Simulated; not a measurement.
**CsAu: frozen-core PAW against all-electron methods**

```
Cs Au
1.0
     4.17284    0.00000    0.00000
     0.00000    4.17284    0.00000
     0.00000    0.00000    4.25800
Cs Au
1 1
Cartesian
  2.0864 2.0864 2.1290
  0.0000 0.0000 0.0000
```

Atom numbers follow the list: Cs1, Au2.

Conventional cell: a = 4.173 Å, b = 4.173 Å, c = 4.258 Å, α = 90.00°, β = 90.00°, γ = 90.00°. Cs (atom 1) is surrounded by 8 Au at 3.64 Å and 4 Cs at 4.17 Å. Au (atom 2) is surrounded by 8 Cs at 3.64 Å and 4 Au at 4.17 Å.

Structure: COD 1517937, as refined from experiment and not relaxed. The listed cell was then made from it by scaling, straining or moving an atom.

Spin–orbit coupling is left out, though it moves levels of the heavy atoms by tenths of an eV or more.

Levels of theory: DFT, PBEsol, PAW with the program's default frozen-core files, scalar-relativistic; DFT, PBEsol, all-electron LAPW, scalar-relativistic.

For PAW: a Γ-centred 10×10×10 k mesh, Fermi–Dirac smearing of 0.05 eV, cutoff 420 eV, no spin polarisation; the PAW files were made with PBE, and the program remakes their frozen cores for this functional. LAPW targets a basis error of 0.5 meV/atom. The runs share mesh, smearing and spin set-up. Plane-wave (PAW) pressures include the program's estimate of the Pulay term.

Stress and pressure are positive in compression.

The change that made this cell: equal xx and yy strain of -2 %.

PAW results:

```
       quantity    PAW
 pressure (GPa)  -0.40
stress xx (GPa)  -0.32
stress zz (GPa)  -0.55
  band gap (eV)  0.808
```

Task: What does all-electron LAPW give for the same quantities?

Result: 
| quantity | LAPW |
| --- | --- |
| pressure (GPa) | -0.40 |
| stress xx (GPa) | -0.32 |
| stress zz (GPa) | -0.55 |
| band gap (eV) | 0.810 |

Run times: of two timed runs behind this (inputs of 2 atoms), the shorter took 10 s of wall time and the longer 41 s, on one thread of Arm Neoverse V2. Launch command: `dft run input.yaml --threads 1 --pin off --max-ram 3072MiB --backend cpu --events-out ev --progress --plain --runs-dir out`. The hosts were shared, and the program was a development build.
